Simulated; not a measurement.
# Al$_{2}$O$_{3}$ (P-6m2), a vibration from a frozen displacement

The calculation used DFT LDA, scalar-relativistic, plane waves, PAW. Settings: plane waves to 420 eV, k-mesh 12×12×4 (Γ-centred), Gaussian smearing 0.05 eV. No spin polarisation. Energies are free energies at this smearing, counted from the undisturbed cell; pressure is positive in compression.

Reference structure (relaxed at this level; this form isn't the usual structure):

```
Al O
1.0
     2.83811    0.00000    0.00000
    -1.41905    2.45787    0.00000
     0.00000    0.00000    9.33995
Al O
2 3
Direct
  0.00000 0.00000 0.14696
  0.00000 0.00000 0.85304
  0.33333 0.66667 0.21842
  0.66667 0.33333 0.00000
  0.33333 0.66667 0.78158
```

The cell holds layers and no dispersion correction was added, so their binding is poorly described.

Atom 1 (Al) is moved by x along the Cartesian unit vector (0.000, -0.767, -0.642); the cell and all other atoms stay fixed. The cell's volume is 65.15 Å³; the moved atoms weigh 26.982 u together and the others 74.979 u.

| x (Å) | ΔE (meV/cell) | total force on the moved atoms along the move (eV/Å) | pressure (GPa) |
| --- | --- | --- | --- |
| -0.3000 | 1425.62 | 11.7821 | 8.3883 |
| -0.2250 | 714.38 | 7.4104 | 4.6469 |
| -0.1500 | 285.28 | 4.1942 | 2.1907 |
| -0.0750 | 64.65 | 1.8049 | 0.7057 |
| 0.0000 | 0.00 | -0.0008 | -0.0299 |
| 0.0750 | 55.07 | -1.4175 | -0.1743 |
| 0.1500 | 207.04 | -2.6108 | 0.1698 |
| 0.2250 | 444.91 | -3.7327 | 0.9552 |
| 0.2625 | 595.68 | -4.3133 | 1.5142 |
| 0.3000 | 768.90 | -4.9333 | 2.1922 |

Problem. What frequency belongs to this motion?

Solution. The force constant is k = −dF/dx = 21.482 eV/Å², from the parabola through x = -0.0750, 0 and 0.0750. In every cell the moved atoms swing against the rest, so the mass is μ = m₁m₂/(m₁ + m₂) = 19.841 u, and ν̃ = 521.5 cm⁻¹ × √(|k|/μ) = 543 cm⁻¹. The pattern needn't be a normal mode: ν̃² is then a weighted mean of the squared nonzero frequencies at the zone centre of this cell, taken without macroscopic field, so it lies between the lowest and the highest of them.

Problem. How far does the harmonic law reach?

Solution. At x = -0.300 Å, kx²/2 = 966.70 meV against the computed 1425.62 meV (+47.5 %): the well stiffens in this direction at large amplitude.

Cost: 10 runs of about 2.6 core-minutes in all, on Intel Xeon Platinum 8259CL (Skylake/Cascade Lake) (shared hosts).